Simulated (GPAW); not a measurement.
## ZrSeS in GPAW: the effect of strain tetragonal

ZrSeS:

```
Zr Se S
1.0
     3.60002    0.00000    0.00000
    -1.80001    3.11771    0.00000
     0.00000    0.00000    6.76521
Zr Se S
1 1 1
Direct
  0.00000 0.00000 0.01251
  0.66667 0.33333 0.75338
  0.33333 0.66667 0.23411
```

The cell comes from a database or a generator and needn't be the stable form of this composition.

Alike in all runs:

- Program: GPAW 26.7.0
- Task: band structure
- Functional: PBEsol
- Potentials or basis: PAW data sets generated in the run's folder for this functional
- Cutoff: 600 eV
- Basis: pw
- k mesh: 6 × 6 × 3
- Occupations: fermi-dirac, width 0.05 eV
- Spin: no spin polarisation
- Maxiter: 150
- Band path: GMKGALHA,LM,KH
- Band points: 80

```csv
strain tetragonal,pressure (GPa),largest force (eV/Å)
-0.04,-1.9,0.78
-0.02,-2.1,0.46
-0.01,-2.3,0.31
0,?,?
0.01,-2.9,0.14
0.02,-3.2,0.19
0.04,-3.8,0.29
```

Question: What does the run with strain tetragonal 0 give?

Answer: Pressure -2.6 GPa; largest force 0.20 eV/Å.

Worked out: A parabola through the other rows of the pressure, of slope -24.8 GPa per unit of strain tetragonal there, gives -2.6 GPa, against the run's -2.6. A parabola through the other rows of the largest force, of slope -6.36 eV/Å per unit of strain tetragonal there, gives 0.22 eV/Å, against the run's 0.20.

Caveats: the density grid can change from cell to cell, which puts small steps into energies and stress; this functional lacks dispersion, which binds the layers, so the pressure and a relaxed spacing across them are unreliable.

Runs at the PBE level aren't shown here.

Time and hardware: 7 timed runs behind this (PBEsol band structure; inputs of 3 atoms) needed 36 to 38 s of wall time each (median 37 s), on one thread of AMD EPYC 9R45 (Zen 5). The hosts were shared, so the times are rough.
